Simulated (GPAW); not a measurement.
Runs of GPAW 26.7.0 on KI. It takes space group Fm-3m (No. 225, cubic). The conventional cell has a = 7.066 Å, b = 7.066 Å, c = 7.066 Å, α = 90.00°, β = 90.00°, γ = 90.00°. I (site symmetry m-3m) is surrounded by 6 K at 3.53 Å. K (site symmetry m-3m) has 6 I at 3.53 Å as nearest neighbours. 

```csv
task,level,potentials or basis,cell,k mesh,cutoff (eV),smearing,optimizer,fmax,max steps,convergence,band path,grid spacing,gap on the mesh (eV),pressure (GPa),relaxed volume (Å³/atom)
relaxation of cell and atoms,RPBE+D3(BJ),"the program's PAW data sets (release 1.2.1) made for this functional, pw",relaxed,7 × 7 × 7,600,fermi-dirac 0.05 eV,BFGS,0.02 eV/Å,60,density=1e-05 forces=0.0001,-,-,(a),0.0,31.54
band structure,PBE,"GPAW PAW data sets (gpaw-data 1.2.1), fd",as given,5 × 5 × 5,-,fermi-dirac 0.05 eV,-,-,-,-,"GXWKGLUWLK,UX",0.16 Å,3.98,-,-
band structure,r2SCAN,"GPAW PAW data sets (gpaw-data 1.2.1), pw",as given,7 × 7 × 7,600,fermi-dirac 0.05 eV,-,-,-,-,"GXWKGLUWLK,UX",-,(c),0.1,-
one-shot levels of the hybrid HSE06,LDA,"the program's PAW data sets (release 1.2.1) made for this functional, pw",as given,4 × 4 × 4,500,fermi-dirac 0.05 eV,-,-,-,-,-,-,3.61,-1.4,-
dielectric tensor,LDA,"the program's PAW data sets (release 1.2.1) made for this functional, pw",as given,5 × 5 × 5,450,fermi-dirac 0.001 eV,-,-,-,-,-,-,3.62,-,-
relaxation of cell and atoms,PBEsol+D3(BJ),"PAW data sets generated in the run's folder for this functional, pw",relaxed,7 × 7 × 7,600,fermi-dirac 0.05 eV,BFGS,0.02 eV/Å,60,density=1e-05 forces=0.0001,-,-,4.05,0.0,(b)
relaxation of cell and atoms,PBEsol+D4,"PAW data sets generated in the run's folder for this functional, pw",relaxed,7 × 7 × 7,600,fermi-dirac 0.05 eV,BFGS,0.02 eV/Å,60,density=1e-05 forces=0.0001,-,-,3.96,0.1,(d)
```

Alike in all rows: no spin polarisation.

Q: Fill in the values left out.

A: (a) 4.35; (b) 40.05; (c) 4.62; (d) 41.49.

Caveats: spin-orbit coupling is left out, which moves the levels of the heavy elements; an odd mesh through Γ misses points on the zone boundary, where band edges often lie (some runs); the real-space grid changes only in steps as the cell moves (some runs); the volume moved by over 15 % at a fixed basis, so the end points are rough (some runs); the real-space grid adds noise to forces (some runs); the PAW data sets were made with another functional, which shifts forces and pressure a little (some runs); the cutoff is short for stress and forces, so pressures can be off by a GPa or more (some runs).

A k mesh can miss the band edges, and the runs leave out spin-orbit coupling on I.

Not every run made on this cell is shown here.

Cost: 7 timed runs behind this (inputs of 2 atoms) took 34 s to 5.3 min of wall time each (median 5 min), on one thread of various Arm Neoverse and Intel Xeon processors. Among them: PBEsol+D3(BJ) cell relaxation, 34 s; PBEsol+D4 cell relaxation, 45 s; RPBE+D3(BJ) cell relaxation, 82 s; PBE band structure, 5.2 min; r2SCAN band structure, 5.3 min. This isn't a like-for-like benchmark. The hosts were shared with other jobs.
